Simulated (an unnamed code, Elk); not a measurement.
## MnSe: Fourier components of the all-electron density

```
Mn Se
1.0
     0.00000    2.91000    2.91000
     2.91000    0.00000    2.91000
     2.91000    2.91000    0.00000
Mn Se
1 1
Direct
  0.00000 0.00000 0.00000
  0.75000 0.75000 0.75000
```

Atoms are numbered in the order listed.

The cell is COD entry 1010117, as deposited and not checked against the literature; nothing was relaxed. It is an old determination, and later ones may differ.

Runs of this kind can end on a higher state of the open shell or of the magnetic order, so this needn't be the ground state of the method.

These are results of DFT, PBE, all-electron APW+lo, Dirac cores, scalar-relativistic bands in Elk 11.2.3 with local patches, not measurements.

Numerical set-up: a Γ-centred 10×10×10 k mesh, Fermi–Dirac smearing of 0.0272 eV, R·Kmax = 8 on the mean sphere radius, lmax = 10, spin-polarised from start moments Mn1 up, ending with a cell moment of 4.91 μB; the unnamed code's LAPW agrees with Elk's plain run of this crystal in finding no gap and within 0.2 μB a magnetic atom in the moment (where the two part, Elk's levels and gaps are left out).

|F| is in electrons for the cell listed above (2 atoms), for atoms at rest (no thermal factor, no anomalous dispersion); h k l refer to that cell's reciprocal vectors, one member of each set of equal d and |F|. The magnetic column is the Fourier component of the spin density alone, without orbital moment.

```csv
h k l,count,d (Å),sin θ/λ (1/Å),F modulus (e),magnetic F modulus (μB)
1 0 0,8,3.3602,0.149,36.08,3.461
1 0 1,6,2.9100,0.172,8.29,3.127
1 0 -1,12,2.0577,0.243,42.77,2.297
2 1 2,24,1.7548,0.285,28.68,1.870
0 2 0,8,1.6801,0.298,7.40,1.736
2 0 2,6,1.4550,0.344,?,?
1 3 1,24,1.3352,0.374,?,?
1 2 3,24,1.3014,0.384,7.27,1.095
3 3 2,24,1.1880,0.421,32.25,0.869
3 0 2,24,1.1201,0.446,22.46,0.761
3 0 0,8,1.1201,0.446,22.47,0.735
0 2 -2,12,1.0288,0.486,?,?
1 -2 2,48,0.9838,0.508,20.47,0.491
0 3 3,6,0.9700,0.515,6.69,0.489
1 4 1,24,0.9700,0.515,6.67,0.458
3 4 1,24,0.9202,0.543,26.67,0.394
3 -1 -1,24,0.8875,0.563,18.84,0.318
2 -2 -2,24,0.8774,0.570,6.26,0.312
4 4 4,8,0.8400,0.595,24.70,0.241
5 3 3,24,0.8150,0.614,17.49,0.206
4 0 3,24,0.8150,0.614,17.49,0.228
2 -1 -3,24,0.8071,0.620,5.80,0.197
5 4 3,48,0.7777,0.643,23.04,0.158
4 5 4,24,0.7577,0.660,16.37,0.125
3 -2 2,48,0.7577,0.660,16.36,0.139
0 4 4,6,0.7275,0.687,21.65,0.117
5 3 5,24,0.7110,0.703,15.40,0.077
4 3 -1,24,0.7058,0.708,4.91,0.081
5 1 0,24,0.7058,0.708,4.90,0.065
0 3 -3,12,0.6859,0.729,20.49,0.049
```

(1) Fill in the row 0 2 -2.

(2) Fill in the row 2 0 2.

(3) Fill in the row 1 3 1.

(4) What is F(000)?

Answers

(1) |F| = 29.14 e, magnetic 0.568 μB.

(2) |F| = 36.34 e, magnetic 1.393 μB.

(3) |F| = 25.09 e, magnetic 1.143 μB.

(4) The number of electrons in the cell, 59.

Wall time of the runs with 2 atoms in the input: unnamed code, 86 s on one thread (processor not recorded). Each time covers all that its run computed. Some hosts were shared, so the times are rough. The unnamed code was a development build.
